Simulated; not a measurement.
Computed with DFT PBE, scalar-relativistic, plane waves, PAW. All cells share a 420 eV cutoff and Γ-centred k meshes spaced at most about 0.3 Å⁻¹ (2π included). No spin polarisation.

Temperature and zero-point effects are left out.

Two relaxed structures of MgZnO2:

A.

```cif
data_structure
_symmetry_space_group_name_H-M 'P4/mmm'
_symmetry_Int_Tables_number 123
_cell_length_a 3.0397
_cell_length_b 3.0397
_cell_length_c 4.2877
_cell_angle_alpha 90.000
_cell_angle_beta 90.000
_cell_angle_gamma 90.000
_cell_volume 39.62
loop_
_atom_site_label
_atom_site_type_symbol
_atom_site_symmetry_multiplicity
_atom_site_Wyckoff_symbol
_atom_site_fract_x
_atom_site_fract_y
_atom_site_fract_z
_atom_site_occupancy
Mg1 Mg 1 d 0.50000 0.50000 0.50000 1
Zn1 Zn 1 a 0.00000 0.00000 0.00000 1
O1 O 1 b 0.00000 0.00000 0.50000 1
O2 O 1 c 0.50000 0.50000 0.00000 1
```

B.

```cif
data_structure
_symmetry_space_group_name_H-M 'R-3m:H'
_symmetry_Int_Tables_number 166
_cell_length_a 3.0417
_cell_length_b 3.0417
_cell_length_c 14.8050
_cell_angle_alpha 90.000
_cell_angle_beta 90.000
_cell_angle_gamma 120.000
_cell_volume 118.62
loop_
_atom_site_label
_atom_site_type_symbol
_atom_site_symmetry_multiplicity
_atom_site_Wyckoff_symbol
_atom_site_fract_x
_atom_site_fract_y
_atom_site_fract_z
_atom_site_occupancy
Mg1 Mg 3 a 0.00000 0.00000 0.00000 1
Zn1 Zn 3 b 0.33333 0.66667 0.16667 1
O1 O 6 c 0.00000 0.00000 0.25257 1
```

Problem. Which arrangement of the elements on these sites is preferred, and by what margin?

Solution. A is lower, by 3 meV/atom. The two share one framework of sites and differ in which element sits where. A has Mg and Zn ordered on rock salt sites, space group P4/mmm (No. 123), 9.9 Å³/atom and a gap of 1.47 eV on its mesh; B has Mg and Zn ordered on rock salt sites, space group R-3m (No. 166), 9.9 Å³/atom and a gap of 2.42 eV. Counting O atoms around Mg and Zn (those within 1.25 times the shortest such distance or 1.15 times the sum of covalent radii), A and B both have Mg 6, Zn 6. Origin: A, invented; B, reached from a Materials Project cell. Shaken at random and relaxed again, B came back. The lowest form computed isn't among them: it has Mg and Zn ordered on wurtzite sites, space group P3m1 (No. 156), 12.3 Å³/atom, is reached from a Materials Project cell and lies 42 meV/atom below the best shown.

Kohn–Sham gaps at this level usually fall short of measured ones. Cells without such a test can be saddle points.
